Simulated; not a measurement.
## Zr₃Al₃C₅: field gradients at two levels of theory

Cell: a computed structure from the Materials Project (it need not be an observed phase).

Space group P6_3/mmc (No. 194); a = 3.3475, c = 27.6224 Å, γ = 120.00°.

```csv
site,Wyckoff,site symmetry,x,y,z
Zr1,4f,3m.,0.6667,0.3333,0.4044
Zr3,2a,-3m.,0.0000,0.0000,0.5000
Al7,2b,-6m2,0.0000,0.0000,0.7500
Al8,4f,3m.,0.3333,0.6667,0.3226
C13,4f,3m.,0.3333,0.6667,0.4498
C15,4e,3m.,0.0000,0.0000,0.8474
C17,2c,-6m2,0.3333,0.6667,0.2500
```

One atom of each set is listed.

First run. Computed with an electronic-structure code: DFT, PBE, plane waves and PAW, scalar-relativistic, 420 eV cutoff, Γ-centred 11×11×2 k-points, Fermi–Dirac smearing 0.05 eV.

```json
{"site": "Zr1", "V_zz (10²¹ V/m²)": "0.67", "η": "0.00"}
{"site": "Zr3", "V_zz (10²¹ V/m²)": "-0.29", "η": "0.00"}
{"site": "Al7", "V_zz (10²¹ V/m²)": "7.32", "η": "0.00"}
{"site": "Al8", "V_zz (10²¹ V/m²)": "-0.47", "η": "0.00"}
{"site": "C13", "V_zz (10²¹ V/m²)": "0.42", "η": "0.00"}
{"site": "C15", "V_zz (10²¹ V/m²)": "-0.11", "η": "0.00"}
{"site": "C17", "V_zz (10²¹ V/m²)": "0.96", "η": "0.00"}
```

Second run. The same atoms and settings, except that the functional is r2SCAN and the cutoff is 500 eV.

Q: What does the second run give?

A: 

```
site    V_zz     η  change of V_zz
 Zr1    0.51  0.00           -0.16
 Zr3   -0.27  0.00           +0.02
 Al7    7.30  0.00           -0.02
 Al8   -0.50  0.00           -0.03
 C13    0.42  0.00            0.00
 C15  -0.077  0.00           +0.03
 C17    0.98  0.00           +0.02
```

The largest change of V_zz is on Zr1, from 0.67 to 0.51.

With no gap above 0.1 eV, as in a metal, the gradients can converge slowly in k. Without spin–orbit coupling (the program notes it for Zr) the gradients can shift by some per cent, and by up to a factor of two, as the program warns.
For the second run: With these PAW files V_zz is typically within 2 to 3 % of all-electron values, but misses above 10 % occur on Al.

Of two timed runs behind this (inputs of 22 atoms), the shorter took 34 s of wall time and the longer 66 s, on one thread of Intel Xeon 6975P-C (Granite Rapids). Launch command: `dft run input.yaml --threads 1 --pin off --max-ram 2560MiB --backend cpu --events-out ev --progress --plain --runs-dir out`. The hosts were shared, so the times are rough. The program was a development build.
